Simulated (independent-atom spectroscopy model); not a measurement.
Electron backscattering and penetration of YMg

Material: YMg, density 3.434 g/cm³ (from a cell in the Crystallography Open Database). Simulated by single-scattering Monte Carlo in a thick homogeneous target (6000 tracks per energy, so values carry statistical noise): Dirac partial-wave elastic cross sections of free atoms and continuous slowing down by the Joy-Luo formula, without straggling or secondary electrons. Tracks are followed down to 3 % of the beam energy or 100 eV, whichever is larger.

Beam tilt 0° from the normal.

```
beam (keV)  backscatter coefficient  mean exit energy / beam energy  depth holding 99 % of tracks (nm)  median deposition depth (nm)  radius holding 90 % of exits (nm)
         2                     0.31                            0.68                                 75                            23                                 35
        15                     0.32                            0.70                               1600                           520                                920
        50                     0.31                            0.69                              12000                          3800                               7200
```

Run: 2.3 s of CPU time on 1 thread of Intel(R) Xeon(R) Processor @ 2.60GHz (shared host), peak memory 0.87 GiB.
